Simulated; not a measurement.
The system is BiPt.

```
Bi Pt
1.0
     4.31500    0.00000    0.00000
    -2.15750    3.73690    0.00000
     0.00000    0.00000    5.49000
Bi Pt
2 2
Direct
  0.66667 0.33333 0.75000
  0.33333 0.66667 0.25000
  0.00000 0.00000 0.50000
  0.00000 0.00000 0.00000
```

Base run:

* Program: an electronic-structure code
* Functional: PBEsol
* Potentials or basis: all-electron LAPW, scalar-relativistic
* Cutoff: 257 eV
* Density cutoff: 1027 eV
* Basis error allowed: 0.002 eV/atom
* k mesh: 7 × 7 × 5
* Occupations: fermi-dirac, width 0.05 eV
* Spin: no spin polarisation

Its results: pressure 2.6 GPa.

Task: After a change of settings the same cell gave: pressure -0.2 GPa. Which change was it?
A. basis error allowed from 0.002 eV/atom to 0.001 eV/atom
B. functional from PBEsol to LDA
C. functional from PBEsol to r2SCAN

Result: B.

LDA binds more tightly than PBEsol, so the same cell stands under less pressure.

Not every run made on this cell is shown here.

Run times: 4 timed runs behind this (inputs of 4 atoms) took 25 s to 1.8 min of wall time each, on 2 threads of Arm Neoverse V2 or Intel Xeon at 2.5 GHz (Skylake/Cascade Lake). The hosts were shared, and the program was a development build.
